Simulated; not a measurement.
A plane-wave DFT run (scalar-relativistic PAW potentials unless the input names others): input and command.

```yaml
crystal:
  lattice:
    - [0.0, 3.1937450764, 3.3983520964]
    - [3.3983520964, 0.0, 3.3983520964]
    - [3.3983520964, 3.1937450764, 0.0]
  atoms:
    - { symbol: K, position: [0.0, 0.0, 0.0] }
    - { symbol: Ge, position: [0.5, 0.5, 0.5] }
basis:
  ecutwfc: 420
kpoints:
  mp_grid: { grid: [1, 1, 1] }
hamiltonian:
  xc: pbe
scf:
  occupations: { method: gaussian, width: 0.1 }
  max_iter: 60
output:
  forces: true
  eigenvalues: true
  stress: true
```

```bash
dft run input.yaml --threads 1 --pin off --max-ram 1331MiB --backend cpu --events-out ev --progress --plain --runs-dir out
```

Abridged log:
```
Basis set: ecut = 420 eV, 1415 PW (Γ), exchange–correlation on 64×72×64 points (8 copies of the dense FFT grid, shifted against one another)
Bands: 16, of which v1, the nominal top of the filled ones, is band 12 counted from 1 (11 counted from 0)
Symmetry: 16 space group operations
k-points: 1
SCF iter   1: F=—  HF=-5826.269639 eV  |F-HF|=—  |Δ(HF+E_count)|=         —  Δρ=2.91e-2  dr2=1.33e0  ethr=1.77e-3  ⟨swp⟩=5.0  Hψ=82  notcnv=0
SCF iter   2: F=—  HF=-5826.124047 eV  |F-HF|=—  |Δ(HF+E_count)|=   1.46e-1  Δρ=2.18e-2  dr2=7.19e-1  ethr=1.77e-3  ⟨swp⟩=3.0  Hψ=31  notcnv=0
SCF iter   3: F=—  HF=-5826.063459 eV  |F-HF|=—  |Δ(HF+E_count)|=   6.06e-2  Δρ=1.77e-2  dr2=4.43e-1  ethr=1.77e-3  ⟨swp⟩=2.0  Hψ=19  notcnv=0
SCF iter   4: F=—  HF=-5826.034219 eV  |F-HF|=—  |Δ(HF+E_count)|=   2.92e-2  Δρ=5.63e-3  dr2=5.65e-2  ethr=1.77e-3  ⟨swp⟩=2.0  Hψ=22  notcnv=0
SCF iter   5: F=—  HF=-5826.046182 eV  |F-HF|=—  |Δ(HF+E_count)|=   1.20e-2  Δρ=2.22e-3  dr2=3.35e-3  ethr=2.46e-4  ⟨swp⟩=2.0  Hψ=23  notcnv=0
SCF iter   6: F=—  HF=-5826.054443 eV  |F-HF|=—  |Δ(HF+E_count)|=   8.26e-3  Δρ=4.19e-4  dr2=1.30e-4  ethr=1.46e-5  ⟨swp⟩=3.0  Hψ=31  notcnv=0
SCF iter   7: F=—  HF=-5826.054806 eV  |F-HF|=—  |Δ(HF+E_count)|=   3.63e-4  Δρ=9.40e-5  dr2=6.28e-6  ethr=5.67e-7  ⟨swp⟩=2.0  Hψ=28  notcnv=0
SCF iter   8: F=—  HF=-5826.054811 eV  |F-HF|=—  |Δ(HF+E_count)|=   4.90e-6  Δρ=2.35e-5  dr2=4.03e-7  ethr=2.73e-8  ⟨swp⟩=2.0  Hψ=28  notcnv=0
SCF iter   9: F=-5826.054812 eV  HF=-5826.054812 eV  |F-HF|=9.43e-8  |Δ(HF+E_count)|=   1.60e-6  Δρ=5.82e-6  dr2=3.43e-8  ethr=4.35e-10  ⟨swp⟩=6.0  Hψ=80  notcnv=0
SCF 1 converged in 9 iterations: F = -5826.054812 eV  dr2 = 3.43e-8
SCF converged after 9 iterations
Free energy (F): -5826.054812 eV
Harris-Foulkes:  -5826.054812 eV  (|F-HF|=9.43e-8)
Internal energy: -5825.886413 eV  (E = F + TS)
E sigma→0 (E₀):  -5825.970612 eV
Entropy (-TS):   -0.168400 eV (-84.200 meV/atom)
Fermi energy:    5.994202 eV
--- Forces (eV/Å), atoms counted from 1 ---
  atom   1  K      0.00000000     0.00000000     0.00000000
  atom   2  Ge     0.00000000     0.00000000     0.00000000
--- Stress (GPa, compression-positive) ---
       11.746112       0.000000       0.000000
        0.000000      14.587075       0.000000
        0.000000       0.000000      11.746112
  P = ⅓ Tr σ = 12.6931 GPa (126.931 kbar)
```

Problem. What should be changed?

Solution. The fault is one k-point for a small cell (kpoints.mp_grid.grid: [10, 10, 10] → [1, 1, 1], the first being the value of the sound run). Setting it back cures it. The run converged all the same, with an energy at zero smearing 2.6 eV/atom above the reference's, pressure 12.69 GPa, largest force 0.000 eV/Å, no gap on the mesh, so convergence alone doesn't show that an input is right. A reference run from the same start on usual settings converged with pressure 1.10 GPa, largest force 0.000 eV/Å, no gap on the mesh.

Run times: of two timed runs behind this (inputs of 2 atoms), the shorter needed 1.5 s of wall time and the longer 15 s, on one thread (processor not recorded). Among them: PBE single point, 15 s. The program was a development build.
